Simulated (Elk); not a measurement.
Where the states of YbSn lie

```cif
data_structure
_symmetry_space_group_name_H-M 'P 1'
_symmetry_Int_Tables_number 1
_cell_length_a 3.4757
_cell_length_b 3.4757
_cell_length_c 4.5111
_cell_angle_alpha 90.000
_cell_angle_beta 90.000
_cell_angle_gamma 90.000
_cell_volume 54.50
loop_
_atom_site_label
_atom_site_type_symbol
_atom_site_fract_x
_atom_site_fract_y
_atom_site_fract_z
_atom_site_occupancy
Yb1 Yb 0.50000 0.50000 0.50000 1
Sn1 Sn 0.00000 0.00000 0.00000 1
```

The runs use the primitive cell with vectors (3.476, 0.000, 0.000), (0.000, 3.476, 0.000), (0.000, 0.000, 4.511) Å, to which the k mesh refers.

The cell is the one relaxed in the Materials Project (mp-2806), not relaxed further here; entries there can be hypothetical.

Semilocal functionals without a Hubbard term describe localised f shells poorly; where the shell is localised, the real material differs.

Spin–orbit coupling is left out, though it moves levels of the heavy atoms by tenths of an eV or more.

The calculation used DFT, PBE, all-electron APW+lo, Dirac cores, scalar-relativistic bands (Elk 11.2.3 with local patches).

The runs use a Γ-centred 8×8×7 k mesh, Fermi–Dirac smearing of 0.0816 eV, R·Kmax = 8 on the mean sphere radius, lmax = 10, no spin polarisation; no run of a second program bears this one out, and levels, gaps and moments can depend on Elk's basis and start.

States per eV and cell, averaged over 0.4 eV, from -9.4 to 5.9 eV, with energies (bin centres) from the Fermi level; empty bins are left out. The partial columns, the largest 5 alone, are parts inside the muffin-tin spheres by angular momentum, or the part between the spheres (interstitial), summed over atoms of an element.

| E (eV) | total | Yb f | interstitial | Yb d | Sn p | Sn s |
| --- | --- | --- | --- | --- | --- | --- |
| -9.3 | 0.08 | 0.00 | 0.04 | 0.00 | 0.00 | 0.04 |
| -8.9 | 0.25 | 0.00 | 0.11 | 0.00 | 0.00 | 0.12 |
| -8.5 | 0.44 | 0.00 | 0.19 | 0.00 | 0.01 | 0.21 |
| -8.1 | 0.60 | 0.00 | 0.26 | 0.00 | 0.01 | 0.29 |
| -7.7 | 0.67 | 0.00 | 0.28 | 0.01 | 0.01 | 0.34 |
| -7.4 | 0.87 | 0.00 | 0.35 | 0.02 | 0.02 | 0.46 |
| -7.0 | 0.90 | 0.00 | 0.35 | 0.02 | 0.02 | 0.48 |
| -6.6 | 0.57 | 0.00 | 0.22 | 0.02 | 0.01 | 0.31 |
| -6.2 | 0.39 | 0.00 | 0.14 | 0.01 | 0.01 | 0.22 |
| -5.8 | 0.27 | 0.00 | 0.09 | 0.01 | 0.01 | 0.16 |
| -5.4 | 0.12 | 0.00 | 0.04 | 0.00 | 0.00 | 0.07 |
| -5.0 | 0.03 | 0.00 | 0.01 | 0.00 | 0.00 | 0.02 |
| -4.7 | 0.07 | 0.00 | 0.04 | 0.00 | 0.01 | 0.00 |
| -4.3 | 0.19 | 0.00 | 0.11 | 0.00 | 0.04 | 0.00 |
| -3.9 | 0.38 | 0.00 | 0.22 | 0.01 | 0.08 | 0.01 |
| -3.5 | 0.65 | 0.00 | 0.37 | 0.02 | 0.14 | 0.02 |
| -3.1 | 1.05 | 0.01 | 0.60 | 0.05 | 0.24 | 0.03 |
| -2.7 | 1.27 | 0.02 | 0.71 | 0.08 | 0.31 | 0.03 |
| -2.3 | 1.37 | 0.03 | 0.75 | 0.12 | 0.35 | 0.03 |
| -2.0 | 1.41 | 0.06 | 0.76 | 0.13 | 0.35 | 0.02 |
| -1.6 | 1.43 | 0.13 | 0.71 | 0.14 | 0.35 | 0.02 |
| -1.2 | 1.73 | 0.38 | 0.71 | 0.17 | 0.36 | 0.03 |
| -0.8 | 11.73 | 10.70 | 0.59 | 0.12 | 0.23 | 0.03 |
| -0.4 | 23.19 | 22.21 | 0.58 | 0.14 | 0.16 | 0.02 |
| 0.0 | 2.51 | 1.80 | 0.34 | 0.13 | 0.15 | 0.03 |
| 0.4 | 1.62 | 0.36 | 0.61 | 0.28 | 0.21 | 0.05 |
| 0.7 | 1.71 | 0.15 | 0.75 | 0.45 | 0.19 | 0.04 |
| 1.1 | 1.29 | 0.05 | 0.59 | 0.45 | 0.10 | 0.01 |
| 1.5 | 0.93 | 0.02 | 0.43 | 0.27 | 0.08 | 0.02 |
| 1.9 | 2.01 | 0.05 | 0.90 | 0.54 | 0.24 | 0.05 |
| 2.3 | 1.88 | 0.04 | 0.81 | 0.57 | 0.26 | 0.05 |
| 2.7 | 1.64 | 0.03 | 0.69 | 0.57 | 0.20 | 0.04 |
| 3.1 | 2.40 | 0.04 | 1.03 | 0.87 | 0.18 | 0.06 |
| 3.4 | 2.28 | 0.04 | 0.96 | 0.90 | 0.10 | 0.07 |
| 3.8 | 1.82 | 0.03 | 0.72 | 0.80 | 0.04 | 0.07 |
| 4.2 | 1.45 | 0.02 | 0.53 | 0.67 | 0.05 | 0.06 |
| 4.6 | 1.46 | 0.02 | 0.49 | 0.72 | 0.05 | 0.05 |
| 5.0 | 2.05 | 0.02 | 0.64 | 1.05 | 0.10 | 0.08 |
| 5.4 | 1.93 | 0.02 | 0.60 | 0.94 | 0.13 | 0.06 |
| 5.8 | 1.48 | 0.02 | 0.47 | 0.67 | 0.15 | 0.03 |

Problem. Which of the resolved shells contributes most within 0.3 eV of the Fermi level?

Solution. Yb f, with 61 % of all states there; Yb d follows with 8 %.

Problem. Where is the centre of the filled Yb f states between -15 eV and the top of the filled states?

Solution. -0.51 eV from the Fermi level.

Time and hardware: the Elk run behind this (2 atoms in its input) took 2.3 min of wall time on one thread (processor not recorded). Command: `OMP_NUM_THREADS=1 elk`.
